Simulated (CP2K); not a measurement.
The system is SiO2.

```
Si O
1.0
     4.91656    0.00000    0.00000
    -2.45828    4.25786    0.00000
     0.00000    0.00000    5.43163
Si O
3 6
Direct
  0.46880 0.00000 0.66667
  0.53120 0.53120 0.00000
  0.00000 0.46880 0.33333
  0.73144 0.14454 0.45218
  0.85546 0.58690 0.11885
  0.41310 0.26856 0.78551
  0.26856 0.41310 0.21449
  0.58690 0.85546 0.88115
  0.14454 0.73144 0.54782
```

The cell comes from a database or a generator and needn't be the stable form of this composition.

Base run:

- Program: CP2K 2026.2
- Functional: BLYP
- Potentials or basis: POTENTIAL_UZH Si GTH-PBE-q4, O GTH-PBE-q6; DZVP-MOLOPT-PBE-GTH basis
- Density cutoff: 11565 eV
- k mesh: 5 × 5 × 4
- Occupations: fermi-dirac, width 0.05 eV
- Spin: no spin polarisation

Its results: band gap on the k mesh 6.63 eV, indirect (least direct gap 6.93 eV); pressure 6.6 GPa; largest force 0.256 eV/Å.

Task: After a change of settings the same cell gave: band gap on the k mesh 6.41 eV, indirect (least direct gap 6.73 eV); pressure 4.7 GPa; largest force 0.413 eV/Å. Which change was it?
A. functional from BLYP to PBEsol
B. functional from BLYP to optB88-vdW
C. functional from BLYP to SCAN

Result: A.

PBEsol binds more tightly than BLYP, so the same cell stands under less pressure.

Caveats: the potentials were made for another functional, which shifts forces and pressure; an odd mesh through Γ misses points on the zone boundary, where band edges often lie; the basis of atomic orbitals isn't converged, which shifts pressures, moduli and gaps.

Runs at the PBE level aren't shown here.

Cost: 6 timed runs behind this (inputs of 9 atoms) needed 1.7 to 4.8 min of wall time each (median 2 min), on one thread of Intel Xeon 6975P-C (Granite Rapids). For example: PBEsol single point, 1.9 min; optB88-vdW single point, 2.1 min; BLYP single point, 2.2 min; SCAN single point, 4.8 min. Launch command: `OMP_NUM_THREADS=1 cp2k.psmp -i sio2_scf.inp -o sio2_scf.out`. The times give a sense of scale, and aren't a controlled comparison. The hosts were shared with other jobs.
